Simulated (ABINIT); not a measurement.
Runs of ABINIT 10.8.3 (patched build) on YS. It takes space group Fm-3m (No. 225, cubic). The conventional cell has a = 5.487 Å, b = 5.487 Å, c = 5.487 Å, α = 90.00°, β = 90.00°, γ = 90.00°. Y (site symmetry m-3m) has 6 S at 2.74 Å as nearest neighbours. S (site symmetry m-3m) is surrounded by 6 Y at 2.74 Å. 

```tsv
task	level	potentials or basis	cell	k mesh	cutoff (eV)	cutoff smearing ecutsm (Ha)	stop of the response cycle (tolvrs)	q mesh	acoustic sum rule (asr)	q points	gap on the mesh (eV)	pressure (GPa)	relaxed volume (Å³/atom)
phonon dispersion	LDA	PseudoDojo NC SR LDA v0.4.1 standard	cell relaxed at zero pressure by an earlier run	4 × 4 × 4, with 4 shifts	980	0.5	1e-10	2 × 2 × 2	1	-	-	0.3	-
phonons at a zone-boundary q	PBEsol	PseudoDojo NC SR PBEsol v0.4.1 standard	cell relaxed at zero pressure by an earlier run	4 × 4 × 4, with 4 shifts	980	0.5	1e-09	-	-	["L", "X"]	-	0.3	-
single point	LDA	PseudoDojo NC SR LDA v0.4.1 standard	as given	6 × 6 × 6	816	-	-	-	-	-	none	-	-
relaxation of cell and atoms	PBEsol	PseudoDojo NC SR PBEsol v0.4.1 standard	relaxed	6 × 6 × 6	980	0.5	-	-	-	-	none	0.0	(a)
single point	PBEsol	PseudoDojo NC SR PBEsol v0.4.1 standard	cell relaxed	6 × 6 × 6	980	-	-	-	-	-	none	0.0	-
single point	LDA	PseudoDojo NC SR LDA v0.4.1 standard	cell relaxed	6 × 6 × 6	980	-	-	-	-	-	none	0.0	-
relaxation of cell and atoms	LDA	PseudoDojo NC SR LDA v0.4.1 standard	relaxed	6 × 6 × 6	980	0.5	-	-	-	-	none	0.0	19.87
```

Alike in all rows: no spin polarisation; smearing fermi-dirac 0.05 eV.

Problem. Estimate the missing entries.

Solution. (a) 20.33.

Caveats: the mesh is coarse for a metal's response (some runs); some modes are imaginary (some runs).

A k mesh can miss the band edges, and the runs leave out spin-orbit coupling on Y.

A gap of «none» marks a metal or a gap under the smearing width.

Time and hardware: 7 timed runs behind this needed 4.6 s to 22 min of wall time each (median 25 s), on 1 to 4 threads or MPI ranks of Arm Neoverse V1 or Arm Neoverse V2. Of these: LDA single point (2 runs), 4.6 to 12 s each on 1 to 4 threads or MPI ranks; PBEsol single point, 17 s on one thread; LDA cell relaxation, 25 s on 4 MPI ranks; PBEsol cell relaxation, 87 s on one thread. Launch command of the longest: `abinit run.abi > log 2>&1`. The times give a sense of scale, and aren't a controlled comparison. The hosts were shared, so the times are rough.
